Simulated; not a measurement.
**Mg on a Ga site in GaP**

Computed with a plane-wave PAW code (scalar-relativistic, PAW set soft_2): PBE, collinear spin where a state has unpaired electrons to hold, 420 eV cutoff, k-mesh 2×2×2 shifted by half a step.

The relaxed host crystal (Kohn–Sham gap 1.58 eV over the whole zone):

```yaml
crystal:
  lattice:
    - [0.00000, 2.75256, 2.75256]
    - [2.75256, 0.00000, 2.75256]
    - [2.75256, 2.75256, 0.00000]
  atoms:
    - { symbol: Ga, position: [0.00000, 0.00000, 0.00000] }
    - { symbol: P, position: [0.25000, 0.25000, 0.25000] }
```

Supercell of 32 atoms, rows of the matrix [[1,1,-3],[1,1,1],[1,-3,1]] times the cell vectors; Mg on a Ga site at (0.000, 0.000, 0.000) in fractions of the cell above. Atoms are relaxed at the host's cell; charged cells sit in a uniform background.

Distances from the Mg atom (Å), by shell of the perfect crystal:

```
shell  perfect crystal  charge 0  charge -1
  4 P             2.38      2.50       2.47
```

| charge | moment of the cell (μB) | moment on Mg (μB) | gap of the cell on the mesh (eV) | carriers |
| --- | --- | --- | --- | --- |
| 0 | 0.51 | 0.01 | 0.00 | in a band of the host or near its edge |
| -1 | 0.00 | 0.00 | 2.11 | none in the bands |

On this mesh the host's own supercell has a gap of 2.30 eV.

Task: What do these numbers say about the valence and the carriers?

Result: At charge 0 a carrier lies in a band of the host or at its edge (levels aligned by the semicore states), so it isn't shown to be bound to the defect (semilocal functionals spread carriers too far and can miss a bound one), and no level is taken from that state.

Task: Which charge does the defect take as the Fermi level crosses the gap?

Result: No transition between neighbouring charges can be given. At the valence band top the charges 0 and -1 tie once band filling is counted. Lowest charge for a Fermi level at mid gap: -1, at the conduction band bottom: -1 (among the charges 0, -1). With the Fermi level at the valence band top the state -1 costs 0.81 eV, and 0.02 eV with the Fermi level at mid gap, which lies 0.79 eV above the valence band top; atoms are taken from and to the elements' standard states.

No formation energy is given for the neutral state, since the neutral cell holds a carrier in a band.

Relaxed cell at charge -1:

```
GaP Mg_Ga charge -1
1.0
    -5.5051   -5.5051    5.5051
     5.5051    5.5051    5.5051
    -5.5051    5.5051   -5.5051
Mg Ga P
1 15 16
Direct
  0.2500 0.5000 0.2500
  0.5036 0.5000 0.0017
  0.2500 0.7536 0.0017
  0.7500 0.5000 0.7500
  0.4983 0.7483 0.7518
  0.2500 0.0000 0.7500
  0.0017 0.5000 0.5036
  0.7518 0.7483 0.4983
  0.4983 0.0018 0.4983
  0.2500 0.2517 0.5036
  0.0017 0.7536 0.2500
  0.7500 0.0000 0.2500
  0.5036 0.2517 0.2500
  0.9964 0.9982 0.9964
  0.7482 0.2464 0.9964
  0.9964 0.2464 0.7482
  0.9906 0.2406 0.9906
  0.2500 0.2495 0.7520
  0.9995 0.5000 0.7520
  0.5005 0.2526 0.5005
  0.2500 0.5000 0.5094
  0.0026 0.7505 0.5005
  0.7520 0.2495 0.2500
  0.5094 0.5000 0.2500
  0.2500 0.7594 0.2500
  0.9995 0.0020 0.2500
  0.7520 0.5000 0.9995
  0.5005 0.7505 0.0026
  0.2500 0.0020 0.9995
  0.7480 0.7474 0.7480
  0.4974 0.9980 0.7480
  0.7480 0.9980 0.4974
```

Caveats: semilocal functionals make gaps too small, which shifts levels too; small supercell, so energies and levels can be off by tenths of an eV; the atoms kept the symmetry of the start, so a distorted state could lie lower; the program doubts the potential alignment, as is usual in cells this small.

Time and hardware: 6 of the runs behind this took 1.5 to 98 s of wall time each (median 8.5 s), on 8 threads of Arm Neoverse N1. Of these: PBE cell relaxation (2 atoms), 2.7 s; PBE single point (32 atoms), 7.3 s; PBE phonon run, 9.7 s; PBE relaxation (2 runs, 32 atoms), 35 to 98 s each. Launch command: `dft run input.yaml --threads 8 --pin off --max-ram 16384MiB --backend cpu --events-out ev --progress --plain --runs-dir out`. Each time covers all that its run computed. The machines were shared, and the program was a development build.
